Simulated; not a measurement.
Calculated ¹⁷O NMR of the central transition for LiZnPO₄

Cell: a computed structure from the Materials Project (it need not be an observed phase), atoms as given.

Space group Pna2_1 (No. 33); a = 10.1724, b = 5.0362, c = 6.7743 Å.

| site | Wyckoff | site symmetry | x | y | z |
| --- | --- | --- | --- | --- | --- |
| Li | 4a | 1 | 0.6535 | 0.1862 | 0.7137 |
| Zn | 4a | 1 | 0.3454 | 0.8139 | 0.7130 |
| P | 4a | 1 | 0.0945 | 0.8157 | 0.4630 |
| O13 | 4a | 1 | 0.3411 | 0.1999 | 0.7730 |
| O14 | 4a | 1 | 0.8388 | 0.2998 | 0.1510 |
| O17 | 4a | 1 | 0.4461 | 0.7570 | 0.4662 |
| O18 | 4a | 1 | 0.1154 | 0.1221 | 0.4610 |

One atom of each set is listed.

All values are calculated (DFT, r2SCAN, plane waves and PAW, scalar-relativistic, 500 eV cutoff, Γ-centred 3×5×4 k-points, Fermi–Dirac smearing 0.02 eV), not measured.

¹⁷O has I = 5/2 and Q = -25.58 mb (Pyykkö 2018); at 7.05 T its Larmor frequency is ν₀ = 40.7 MHz. Only the quadrupole interaction is simulated: positions count from each site's isotropic chemical shift, and J coupling is left out, as are shift anisotropy and dipolar coupling, which fast spinning averages.

**Question.** Give C_Q, η, the quadrupolar product P_Q = |C_Q|(1 + η²/3)^½, the second-order isotropic shift and the breadth of the pattern (fast magic-angle spinning) for each O site.

**Answer.** 

```tsv
site	first shell	C_Q (MHz)	η	P_Q (MHz)	δ_QIS (ppm)	breadth (kHz)
O13	1 P at 1.56 Å, 1 Zn at 1.99 Å, 1 Li at 2.03 Å; also 1 Zn at 3.12 Å, 1 Li at 3.20 Å	-5.68	0.51	5.92	-127	12.0
O14	1 P at 1.56 Å, 1 Li at 1.99 Å, 1 Zn at 2.00 Å; also 1 Li at 3.12 Å, 1 Zn at 3.24 Å	-5.53	0.53	5.79	-121	11.5
O17	1 P at 1.55 Å, 1 Zn at 1.98 Å, 1 Li at 2.01 Å	-5.89	0.61	6.24	-141	13.3
O18	1 P at 1.56 Å, 1 Zn at 1.98 Å, 1 Li at 2.00 Å; also 1 Li at 3.28 Å	-5.82	0.59	6.15	-137	12.9
```

δ_QIS = −(ν_Q²/30ν₀²)[I(I+1) − 3/4](1 + η²/3) × 10⁶ ppm with ν_Q = 3|C_Q|/[2I(2I−1)]; it falls as 1/B₀² in ppm, and the breadth as 1/B₀ in kHz.

The broadest static pattern spans 41 kHz. The table holds for spinning faster than that; slower spinning leaves sidebands.

At O13, O14, O17 and O18 V_zz points along its shortest bond, to P (within 12°) in each case.

At this cell the r2SCAN pressure is -5 GPa, so with r2SCAN the cell would shrink if it were relaxed. The entry's cell may itself be off. The largest force is 0.4 eV/Å, so the atoms aren't at the calculated equilibrium and relaxing them would move these values.

Hardware: 1 thread of Arm Neoverse V1 (aarch64; 8 cores open to the job, memory cap 2.5 GiB, no GPU), a shared host with a load of 2.4 a core. Wall time 4.9 min, CPU time 4.9 min, peak memory 1.4 GiB.
